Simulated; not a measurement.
# TeRh: a sublattice moved along a line

Level of theory: DFT r2SCAN, scalar-relativistic, plane waves, PAW. The runs took a 500 eV cutoff, a Γ-centred 12×12×8 mesh and Gaussian smearing (0.15 eV). No spin polarisation. Energies are free energies at this smearing, counted from the undisturbed cell; pressure is positive in compression.

The undisturbed cell (as given, not relaxed at this level; it stands at 3.4 GPa, and it needn't be the usual structure):

```
CELL_PARAMETERS angstrom
3.99000 0.00000 0.00000
-1.99500 3.45544 0.00000
0.00000 0.00000 5.66000
ATOMIC_POSITIONS crystal
Te 0.33333 0.66667 0.25000
Te 0.66667 0.33333 0.75000
Rh 0.00000 0.00000 0.00000
Rh 0.00000 0.00000 0.50000
```

Every Rh atom is moved by x along the Cartesian unit vector (0.707, -0.707, 0.000); the cell and all other atoms stay fixed. The cell is metallic on the mesh throughout.

(x (Å), ΔE (meV/cell)): (-0.1000, 55.2), (-0.0500, 13.6), (0.0000, 0.0), (0.0750, 30.8)

Run times: 4 of the runs behind this (r2SCAN single point; inputs of 4 atoms) took 45 s to 4.2 min of wall time each, on one thread of Arm Neoverse V1. The hosts were shared with other jobs. The program was a development build.
